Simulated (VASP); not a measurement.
Runs of VASP 6.6.1 on ZrPbO3. It takes space group Amm2 (No. 38, orthorhombic). Conventional cell: a = 4.117 Å, b = 5.862 Å, c = 5.993 Å, α = 90.00°, β = 90.00°, γ = 90.00°. Zr (site symmetry mm2) has 6 O at 2.02 to 2.20 Å as nearest neighbours. Pb (site symmetry mm2) is surrounded by 5 O at 2.36 to 2.64 Å. O (site symmetry m) is surrounded by 2 Zr at 2.02 to 2.20 Å. O (site symmetry mm2) has 2 Zr at 2.08 Å and 1 Pb at 2.36 Å as nearest neighbours. The cell comes from a database or a generator and needn't be the stable form of this composition.

```tsv
level	potentials or basis	k mesh	cutoff (eV)	smearing	gap on the mesh (eV)	pressure (GPa)	largest force (eV/Å)
r2SCAN	VASP PAW PBE potentials, release 64 (Zr_sv, Pb_d, O)	6 × 6 × 6	520	gaussian 0.02 eV	3.10	2.3	0.05
PBEsol	VASP PAW PBE potentials, release 64 (Zr_sv, Pb_d, O)	6 × 6 × 6	700	gaussian 0.02 eV	2.59	(a)	-
PBEsol	VASP PAW PBE potentials, release 64 (Zr_sv, Pb_d, O)	6 × 6 × 6	520	gaussian 0.5 eV	2.58	0.1	-
PBEsol	VASP PAW PBE potentials, release 64 (Zr_sv, Pb_d, O_h)	6 × 6 × 6	900	gaussian 0.02 eV	2.59	(b)	0.01
PBEsol	VASP PAW PBE potentials, release 64 (Zr_sv, Pb_d, O)	8 × 8 × 8	520	gaussian 0.02 eV	2.58	0.1	-
```

Alike in all rows: task single point; no spin polarisation; cell as given.

Estimate the missing entries.

(a) 0.0; (b) -0.2.

Caveats: the PAW data sets were made with another functional, which shifts forces and pressure a little; spin-orbit coupling is left out, which as a rule narrows the gap of such compounds by several tenths of an eV; the cutoff is under 1.25 times the usual one of these potentials, so pressure, stress and relaxed cells hold a basis-set (Pulay) error (some runs).

A k mesh can miss the band edges, and the runs leave out spin-orbit coupling on Pb, Zr.

Wall-clock times with 5 atoms in the input: PBEsol single point (4 runs), 33 s to 1.9 min each; r2SCAN single point, 2.2 min. They ran on one MPI rank of Intel Xeon 6975P-C (Granite Rapids). Launch command: `mpirun -np 1 vasp_std > vasp.out`. The times give a sense of scale, and aren't a controlled comparison. The hosts were shared with other jobs.
